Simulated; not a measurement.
# Ba16Re6O37: Quadrupolar parameters

The cell is a Materials Project structure (computed, not necessarily an observed phase), atoms as given.

Space group C2/m (No. 12); a = 21.1173, b = 5.9673, c = 15.8350 Å, β = 92.50°.

```
site  Wyckoff  site symmetry       x       y       z
 Ba1       4i              m  0.4515  0.0000  0.8578
 Ba3       4i              m  0.8187  0.0000  0.9549
 Ba5       4i              m  0.5797  0.0000  0.6483
 Ba7       4i              m  0.0872  0.0000  0.7988
 Ba9       4i              m  0.3930  0.0000  0.6030
Ba11       4i              m  0.2642  0.0000  0.7995
Ba13       4i              m  0.7639  0.0000  0.6007
Ba15       2a            2/m  0.0000  0.0000  0.0000
Ba16       2c            2/m  0.0000  0.0000  0.5000
Re17       4i              m  0.6420  0.0000  0.9296
Re19       4i              m  0.9192  0.0000  0.7347
Re21       4i              m  0.1729  0.0000  0.6091
 O23       4i              m  0.6639  0.0000  0.0505
 O25       4i              m  0.0841  0.0000  0.6258
 O27       4i              m  0.2629  0.0000  0.6060
 O29       4i              m  0.6025  0.0000  0.8225
 O31       8j              1  0.7033  0.7764  0.9093
 O35       8j              1  0.6649  0.7318  0.5285
 O39       8j              1  0.4813  0.2670  0.7243
 O43       4i              m  0.9416  0.0000  0.8548
 O45       4i              m  0.9030  0.0000  0.6176
 O47       8j              1  0.3575  0.2752  0.7528
 O51       8j              1  0.5834  0.7679  0.9570
 O55       2d            2/m  0.5000  0.0000  0.5000
 O56       8j              1  0.6802  0.7239  0.6974
```

One atom of each set is listed; the run and its k-mesh use a cell of 59 atoms with edges of 10.97, 10.97, 15.84 Å.

The numbers come from a DFT calculation (PBE, plane waves and PAW, scalar-relativistic, 420 eV cutoff, Γ-centred 4×4×2 k-points, Fermi–Dirac smearing 0.02 eV).

V_zz is the principal component of the electric field gradient with the largest magnitude, η = (V_xx − V_yy)/V_zz and C_Q = eQV_zz/h.

¹³⁵Ba: I = 3/2, Q = 153.0 mb; Re-187: I = 5/2, Q = 2070 mb; ¹⁷O: I = 5/2, Q = -25.58 mb. Nuclear quadrupole moments: year-2017 set (Pyykkö).

| site | atoms | first shell | V_zz (10²¹ V/m²) | η | C_Q (MHz) |
| --- | --- | --- | --- | --- | --- |
| Ba1 | 2 | 12 O at 2.74–3.43 Å | 9.44 | 0.75 | 34.9 |
| Ba3 | 2 | 9 O at 2.76–3.10 Å | 7.64 | 0.14 | 28.2 |
| Ba5 | 2 | 10 O at 2.77–3.12 Å | -9.40 | 0.24 | -34.8 |
| Ba7 | 2 | 12 O at 2.74–3.38 Å; also 2 Ba at 3.74–3.75 Å | -5.63 | 0.98 | -20.8 |
| Ba9 | 2 | 10 O at 2.75–3.06 Å | 4.24 | 0.87 | 15.7 |
| Ba11 | 2 | 8 O at 2.69–3.06 Å | 5.15 | 0.61 | 19.0 |
| Ba13 | 2 | 12 O at 2.83–3.33 Å | 6.12 | 0.51 | 22.6 |
| Ba15 | 1 | 6 O at 2.50–2.56 Å | -16.58 | 0.20 | -61.3 |
| Ba16 | 1 | 6 O at 2.61–2.98 Å | -11.31 | 0.07 | -41.8 |
| Re17 | 2 | 6 O at 1.86–1.95 Å | 5.52 | 0.57 | 276 |
| Re19 | 2 | 6 O at 1.87–1.94 Å | 4.23 | 0.37 | 212 |
| Re21 | 2 | 6 O at 1.88–1.93 Å | -2.47 | 0.81 | -124 |
| O23 | 2 | 1 Re at 1.95 Å; also 4 Ba at 2.76–3.01 Å | 3.20 | 0.46 | -1.98 |
| O25 | 2 | 1 Re at 1.91 Å; also 4 Ba at 2.61–3.01 Å | 1.36 | 0.80 | -0.840 |
| O27 | 2 | 1 Re at 1.90 Å; also 5 Ba at 2.75–3.30 Å | 1.10 | 0.40 | -0.678 |
| O29 | 2 | 1 Re at 1.86 Å; also 4 Ba at 2.78–3.26 Å | 2.10 | 0.99 | -1.30 |
| O31 | 4 | 1 Re at 1.90 Å; also 3 Ba at 2.76–2.84 Å | 1.22 | 0.65 | -0.756 |
| O35 | 4 | 1 Re at 1.88 Å; also 4 Ba at 2.83–3.12 Å | -0.79 | 0.36 | 0.490 |
| O39 | 4 | 1 Re at 1.92 Å; also 4 Ba at 2.74–3.06 Å | 1.77 | 0.94 | -1.10 |
| O43 | 2 | 1 Re at 1.94 Å; also 5 Ba at 2.56–3.24 Å | 1.46 | 0.36 | -0.905 |
| O45 | 2 | 1 Re at 1.87 Å; also 4 Ba at 2.83–3.00 Å | -0.46 | 0.22 | 0.285 |
| O47 | 4 | 1 Re at 1.90 Å; also 4 Ba at 2.69–3.33 Å | -1.53 | 0.55 | 0.945 |
| O51 | 4 | 1 Re at 1.92 Å; also 3 Ba at 2.50–2.97 Å | -2.71 | 0.23 | 1.67 |
| O55 | 1 | 6 Ba at 2.83–2.98 Å | 1.07 | 0.68 | -0.663 |
| O56 | 4 | 1 Re at 1.93 Å; also 4 Ba at 2.70–2.91 Å | 1.42 | 0.42 | -0.880 |

At O23 V_zz points along its bond to Re (within 12°).

The largest force is 0.4 eV/Å, so the atoms aren't at the calculated equilibrium and relaxing them would move these values. Spin–orbit coupling is left out, which by the program's warning shifts gradients at and beside heavy atoms such as Re by some per cent, and by up to a factor of two. Where η is near 1 the sign of V_zz means little.

The run took 4.1 min of wall time (16 min of CPU time) and 6.6 GiB at its peak, on 4 threads of Intel Xeon Processor @ 2.50GHz (Skylake/Cascade Lake) (x86_64; 62 cores open to the job, memory cap 8.0 GiB, no GPU), a shared host with a load of 0.9 a core.
